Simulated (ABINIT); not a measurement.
# MoW (Cmmm) in ABINIT: notebook, part 2 of 2

ABINIT 10.8.3 (patched build). The steps go on from the part before.

**4. Single point, PBE**

run.abi

```
pp_dirpath "./"
pseudos "W.GGA_PBE-JTH.xml, Mo.GGA_PBE-JTH.xml"

acell 5.1704742626 5.1704742626 8.478433968
rprim
     0.5772027139    -0.8166008983     0.0000000000
     0.5772027139     0.8166008983     0.0000000000
     0.0000000000     0.0000000000     1.0000000000
ntypat 2
znucl 74 42
natom 2
typat 1 2
xred
     0.5000000000     0.5000000000     0.5000000000
     0.0000000000     0.0000000000     0.0000000000
chkprim 0
chksymtnons 0
tolsym 1.0e-6

ecut 16.0
pawecutdg 32.0
pawxcdev 0

kptopt 1
ngkpt 10 10 6
nshiftk 1
shiftk 0.0 0.0 0.0

ixc 11

nband 18
occopt 3
tsmear 0.05 eV

nstep 100
tolvrs 1.0e-9

iomode 3
prtwf 0
prteig 0
prtebands 0
enunit 2
prtden 1
prtvha 1
prtvclmb 1
prtpot 1
```

Potentials or basis: JTH PAW PBE v2.0.

Launch:

```console
> abinit run.abi > log 2>&1
```

run.abo:

```text
.Version 10.8.3 of ABINIT
 Symmetries : space group Cm m m (# 65); Bravais oC (1-face-center ortho.)
================================================================================
 Values of the parameters that define the memory need of the present run
     intxc =       0    ionmov =       0      iscf =      17    lmnmax =      18
     lnmax =       6     mgfft =      32  mpssoang =       3    mqgrid =    3001
     natom =       2  nloc_mem =       2    nspden =       1   nspinor =       1
    nsppol =       1      nsym =       8    n1xccc =       1    ntypat =       2
    occopt =       3   xclevel =       2
       mpw =         668          nfft =       12800          nkpt =         124
 PAW method is used; the additional fine FFT grid is defined by:
   mgfftf=        45    nfftf =     40500
================================================================================
================================================================================

--------------------------------------------------------------------------------
------------- Echo of variables that govern the present computation ------------
--------------------------------------------------------------------------------
 -outvars: echo values of preprocessed input variables --------
            acell      5.1704742626E+00  5.1704742626E+00  8.4784339680E+00 Bohr
              amu      1.83850000E+02  9.59400000E+01
          chkprim           0
      chksymtnons           0
             ecut      1.60000000E+01 Hartree
           enunit           2
                       outvar_i_n : Printing only first  50 k-points.
              ixc          11
                       outvar_i_n : Printing only first  50 k-points.
         kptrlatt       10    0    0      0   10    0      0    0    6
[... 230 lines left out ...]
total_energy_dc_eV  : -3.75183022717795E+03
...

--- !EnergyTermsWithPAWCore
iteration_state     : {dtset: 1, }
comment             : 'Components of total free energy, including PAW core contributions'
Total energy        : -2.01919515512442E+04
Total energy DC     : -2.01919515516617E+04
Total energy (eV)   : -5.49450992721040E+05
Total energy DC (eV): -5.49450992732402E+05
...

 Cartesian components of stress tensor (hartree/bohr^3)
  sigma(1 1)= -1.15550010E-04  sigma(3 2)=  0.00000000E+00
  sigma(2 2)= -8.36997949E-05  sigma(3 1)=  0.00000000E+00
  sigma(3 3)= -5.04586565E-05  sigma(2 1)=  0.00000000E+00

-Cartesian components of stress tensor (GPa)         [Pressure=  2.4489E+00 GPa]
- sigma(1 1)= -3.39959865E+00  sigma(3 2)=  0.00000000E+00
- sigma(2 2)= -2.46253298E+00  sigma(3 1)=  0.00000000E+00
- sigma(3 3)= -1.48454493E+00  sigma(2 1)=  0.00000000E+00

== END DATASET(S) ==============================================================
================================================================================

 -outvars: echo values of variables after computation  --------
            acell      5.1704742626E+00  5.1704742626E+00  8.4784339680E+00 Bohr
           etotal     -1.3787721777E+02
            fcart     -0.0000000000E+00 -0.0000000000E+00 -0.0000000000E+00
                      -0.0000000000E+00 -0.0000000000E+00 -0.0000000000E+00
            rprim      5.7720271390E-01 -8.1660089830E-01  0.0000000000E+00
                       5.7720271390E-01  8.1660089830E-01  0.0000000000E+00
                       0.0000000000E+00  0.0000000000E+00  1.0000000000E+00
           strten     -1.1555000964E-04 -8.3699794868E-05 -5.0458656489E-05
                       0.0000000000E+00  0.0000000000E+00  0.0000000000E+00
           xangst      1.5792826990E+00  0.0000000000E+00  2.2432970185E+00
                       0.0000000000E+00  0.0000000000E+00  0.0000000000E+00
             xred      5.0000000000E-01  5.0000000000E-01  5.0000000000E-01
                       0.0000000000E+00  0.0000000000E+00  0.0000000000E+00
 Calculation completed.
```

Hardware: 1 thread of AMD EPYC 9R45 (Zen 5), shared host.

What came out:

```yaml
Free_energy: -3751.8302 eV
Pressure: 2.4 GPa
Band_gap_on_the_k_mesh: none (metal or under the smearing width)
Valence_electrons_inside_the_program's_atomic_spheres: W 11.72; Mo 11.29
```

Spin-orbit coupling is left out, which matters for the levels of W.

**5. Single point, PBE (atoms moved at random, drawn with an rms of 0.05 Å)**

run.abi

```
# Pseudopotentials
pp_dirpath "./"
pseudos "W.GGA_PBE-JTH.xml, Mo.GGA_PBE-JTH.xml"

# Structure
acell 2.7360971493 2.7360971493 4.48659404 Angstrom
rprim
     0.5772027139    -0.8166008983     0.0000000000
     0.5772027139     0.8166008983     0.0000000000
     0.0000000000     0.0000000000     1.0000000000
ntypat 2
znucl 74 42
natom 2
typat 1 2
xred
     0.5076080000     0.5171170000     0.5063680000
     0.0071070000     0.0034450000     0.0114050000
chkprim 0
chksymtnons 0
tolsym 1.0e-6

# Plane-wave basis
ecut 16.0
pawecutdg 32.0
pawxcdev 0

# k points
kptopt 1
ngkpt 10 10 6
nshiftk 1
shiftk 0.0 0.0 0.0

# Exchange and correlation
ixc 11

# Bands and occupations
nband 18
occopt 3
tsmear 0.05 eV

# SCF cycle
nstep 100
tolvrs 1.0e-9

# Output
iomode 3
prtwf 0
prtden 0
prteig 0
prtebands 0
```

Potentials or basis: JTH PAW PBE v2.0.

Launch:

```console
> abinit run.abi > log 2>&1
```

run.abo:

```text
.Version 10.8.3 of ABINIT
 Symmetries : space group P1 (#  1); Bravais aP (primitive triclinic)
================================================================================
 Values of the parameters that define the memory need of the present run
     intxc =       0    ionmov =       0      iscf =      17    lmnmax =      18
     lnmax =       6     mgfft =      32  mpssoang =       3    mqgrid =    3001
     natom =       2  nloc_mem =       2    nspden =       1   nspinor =       1
    nsppol =       1      nsym =       1    n1xccc =       1    ntypat =       2
    occopt =       3   xclevel =       2
       mpw =         668          nfft =       12800          nkpt =         304
 PAW method is used; the additional fine FFT grid is defined by:
   mgfftf=        45    nfftf =     40500
================================================================================
================================================================================

--------------------------------------------------------------------------------
[... 252 lines left out ...]
- sigma(2 2)= -2.51219126E+00  sigma(3 1)=  4.07279181E-02
- sigma(3 3)= -1.72419085E+00  sigma(2 1)=  3.65089922E-03

== END DATASET(S) ==============================================================
================================================================================

 -outvars: echo values of variables after computation  --------
            acell      5.1704742661E+00  5.1704742661E+00  8.4784339737E+00 Bohr
           etotal     -1.3787692741E+02
            fcart     -2.0434590917E-03 -3.7792437376E-03  6.5314062034E-03
                       2.0434590917E-03  3.7792437376E-03 -6.5314062034E-03
            rprim      5.7720271390E-01 -8.1660089830E-01  0.0000000000E+00
                       5.7720271390E-01  8.1660089830E-01  0.0000000000E+00
                       0.0000000000E+00  0.0000000000E+00  1.0000000000E+00
           strten     -1.1843547142E-04 -8.5387645262E-05 -5.8604055844E-05
                       3.2162228619E-06  1.3843137987E-06  1.2409154219E-07
           xangst      1.6183304648E+00  2.1245952899E-02  2.2718676508E+00
                       1.6664591051E-02 -8.1820043660E-03  5.1169605026E-02
             xred      5.0760800000E-01  5.1711700000E-01  5.0636800000E-01
                       7.1070000000E-03  3.4450000000E-03  1.1405000000E-02
 Calculation completed.
```

What came out:

- Free energy: -3751.8223 eV
- Pressure: 2.6 GPa
- Largest force: 0.402 eV/Å
- Band gap on the k mesh: none (metal or under the smearing width)
- Valence electrons inside the program's atomic spheres: W 11.72; Mo 11.28

Forces on the atoms (eV/Å):
```
W   -0.105 -0.194  0.336
Mo   0.105  0.194 -0.336
```

Levels at points of the mesh, in eV from the Fermi level:
```
           k point  band 10  band 11  band 12  band 13  band 14  band 15  band 16  band 17  band 18
(0.00, 0.00, 0.00)    -5.65    -3.49    -1.36    -1.36    -1.28     1.04     1.57     1.73     2.20
(0.50, 0.00, 0.00)    -4.10    -3.17    -3.09    -2.11    -1.90     1.15     1.94     2.36     3.16
(0.00, 0.50, 0.00)    -4.11    -3.27    -2.99    -2.09    -1.91     1.17     1.92     2.36     3.16
(0.50, 0.50, 0.00)    -5.62    -5.56    -3.45     1.08     1.79     2.59     4.12     4.43     4.48
(0.00, 0.00, 0.50)    -5.48    -2.61    -2.49    -1.91    -1.64     0.92     1.02     1.59     1.78
(0.50, 0.00, 0.50)    -5.52    -3.53    -3.48     0.90     1.26     1.58     1.93     2.59     2.99
(0.00, 0.50, 0.50)    -5.52    -3.53    -3.48     0.90     1.26     1.58     1.93     2.60     2.99
(0.50, 0.50, 0.50)    -4.48    -3.59    -3.45    -0.96    -0.54     0.13     0.29     4.22     5.67
```

Spin-orbit coupling is left out, which matters for the levels of W.

**6. The runs side by side**

| level | potentials or basis | cell | cutoff (eV) | fine-grid cutoff | gap on the mesh (eV) | pressure (GPa) | largest force (eV/Å) |
| --- | --- | --- | --- | --- | --- | --- | --- |
| PBEsol | PseudoDojo NC SR PBEsol v0.4.1 standard | atoms moved at random, drawn with an rms of 0.05 Å | 1088 | - | none | -5.3 | 0.38 |
| PBEsol | PseudoDojo NC SR PBEsol v0.4.1 standard | as given | 1088 | - | none | -5.5 | - |
| PBE | JTH PAW PBE v2.0 | as given | 435 | 870.764 eV | none | 2.4 | - |
| PBE | JTH PAW PBE v2.0 | atoms moved at random, drawn with an rms of 0.05 Å | 435 | 870.764 eV | none | 2.6 | 0.40 |

Alike in all rows: task single point; no spin polarisation; k mesh 10 × 10 × 6; smearing fermi-dirac 0.05 eV.

Absolute energies hang on the potentials; compare differences alone.
